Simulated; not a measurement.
## Na3MoO3F3, a database entry at a rescaled volume

```xyz
10
Lattice="0.0000 -3.1867 4.5845 2.6927 -1.7043 -4.5845 5.7885 0.0000 0.0000" Properties=species:S:1:pos:R:3 pbc="T T T"
Na    3.0630   -1.5004   -1.0430
F     6.5745   -4.2581   -0.6052
F     4.4758   -1.4256    0.8041
F     5.3035   -1.2466   -1.6165
O     1.3042   -1.0739    0.4557
O     3.4349   -3.8174   -1.1654
O     2.4828   -3.8798    1.4125
Mo    0.0000    0.0000    0.0000
Na    5.8686   -3.1426    1.2153
Na    2.7744   -1.6593    2.2464
```

Method: PBE, no spin polarisation; PAW, plane waves to 420 eV, 6×6×6 Γ-centred mesh, fermi-dirac occupations (width 0.1 eV), atoms fixed.

Task: Describe some of the short contacts.

Result: O–Mo at 1.75 Å: least valence density 1.60 e/Å³ and ELF 0.36 there. F–Mo at 2.10 Å: least valence density 0.58 e/Å³ and ELF 0.16 there. F–Na at 2.24 Å: least valence density 0.15 e/Å³ and ELF 0.03 there, a closed-shell (ionic or weak) contact. These are pseudo-fields; inside the PAW spheres they differ from the all-electron ones.

Task: What is the character of the valence top and the conduction bottom?

Result: Within 0.7 eV of the edges, the states project mainly on O p (89 %) below the gap and on Mo d (57 %) and O p (32 %) above it.

Task: Where is the largest force?

Result: The largest is on O5 (and as large on other atoms): 0.58 eV/Å, components (0.44, -0.35, 0.10). It makes 175° with the line to a nearest neighbour, Mo8 at 1.75 Å, pointing away from it.

Task: Is the cell too large or too small?

Result: The pressure is 5.2 GPa (compression positive), so with the atoms held at these fractions the cell would first expand.

Task: Which element gives electrons and which takes them?

Result: Bader charges in e: Na +0.89, Mo +2.75, O -1.02, F -0.79. In the mean Mo gives up most and O takes most.

Task: Is there a gap, and of what kind?

Result: The gap is 4.07 eV, indirect (the least direct gap found is 4.27 eV).

Task: Is it stable against the elements?

Result: -2.43 eV an atom against the elements' usual phases (free molecules for gases, crystals otherwise, with no correction for O₂ or N₂), so it is bound against them; other compounds may still compete. Relaxing would lower it.

Origin: a database entry at a rescaled volume.

Time and hardware: the run behind this (10 atoms in its input) needed 2.2 min (wall time) on one thread (processor not recorded). The program was a development build.
